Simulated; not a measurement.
The system is PbO (Litharge).

```
Pb O
1.0
     3.99000    0.00000    0.00000
     0.00000    3.99000    0.00000
     0.00000    0.00000    5.01000
Pb O
2 2
Direct
  0.50000 0.00000 0.76000
  0.00000 0.50000 0.24000
  0.50000 0.50000 0.00000
  0.00000 0.00000 0.00000
```

Base run:

```yaml
Program: an electronic-structure code
Functional: B3LYP
Potentials_or_basis: built-in PAW
Cutoff: "420 eV (not typed: the program's choice for these potentials)"
k_mesh: 4 × 4 × 3
Occupations: fermi-dirac, width 0.05 eV
Spin: no spin polarisation
```

Its results: band gap on the k mesh 2.34 eV, indirect (least direct gap 3.63 eV); pressure 2.9 GPa; largest force 0.335 eV/Å.

The run is repeated on the same cell with these changes: functional from B3LYP to r2SCAN50; cutoff from 420 eV (not typed: the program's choice for these potentials) to 500 eV (not typed: the program's choice for these potentials). What comes out?

Band gap on the k mesh 4.01 eV, indirect (least direct gap 5.81 eV); pressure -4.9 GPa; largest force 1.264 eV/Å.

Caveats: spin-orbit coupling is left out, which as a rule narrows the gap of such compounds by several tenths of an eV; the PAW data sets come from PBE, with cores solved anew for the run's functional, which leaves a small shift of forces and pressure; the thresholds are loose for stress; forces of over 1 eV/Å show positions far from the minimum, so gaps and moduli don't describe the material at rest (some runs).

Wall times with 4 atoms in the input: B3LYP band structure, 7 min; r2SCAN50 band structure, 11 min. They ran on 2 threads of Intel Xeon at 2.5 GHz (Skylake/Cascade Lake). Launch command: `dft run input.yaml --threads 2 --pin off --max-ram 5632MiB --backend cpu --events-out ev --progress --plain --runs-dir out`. This isn't a like-for-like benchmark. The hosts were shared, and the program was a development build.
